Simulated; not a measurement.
Crystal: SnS.

```
CELL_PARAMETERS angstrom
0.00000 3.26514 3.26514
3.26514 0.00000 3.26514
3.26514 3.26514 0.00000
ATOMIC_POSITIONS crystal
Sn 0.00000 0.00000 0.00000
S 0.25000 0.25000 0.25000
```

Measurements of this composition are mostly on another form, of space group No. 62.

- Program: an electronic-structure code
- Task: relaxation of cell and atoms
- Functional: revPBE
- Potentials or basis: all-electron LAPW, scalar-relativistic
- Basis error allowed: 0.001 eV/atom
- k mesh: 7 × 7 × 7
- Occupations: fermi-dirac, width 0.05 eV
- Spin: no spin polarisation

At the start: volume 34.81 Å³/atom.

Task: How do energy, volume and symmetry change on relaxing?

Result: Over 4 steps the energy falls by 2.6 meV/atom and the volume is 35.74 Å³/atom (+2.7 %); space group F-43m (No. 216, to 0.05 Å).

The path:
```
step  energy change (eV)  largest force (eV/Å)  volume (Å³)
   1              0.0000                0.0000        69.62
   2             -0.0049                0.0000        71.91
   3             -0.0051                0.0000        71.48
   4             -0.0051                0.0000        71.48
```

Final structure:
```xyz
2
Lattice="0.0000 3.2940 3.2940 3.2940 0.0000 3.2940 3.2940 3.2940 0.0000" Properties=species:S:1:pos:R:3 pbc="T T T"
Sn    0.0000    0.0000    0.0000
S     1.6470    1.6470    1.6470
```

The revPBE cell relaxation behind this (2 atoms in its input) took 20 s on one thread of Arm Neoverse V2, with a peak memory of 0.27 GiB. The command was `dft run input.yaml --threads 1 --pin off --max-ram 3072MiB --backend cpu --events-out ev --progress --plain --runs-dir out`. The host was shared, so the time is rough. The program was a development build.
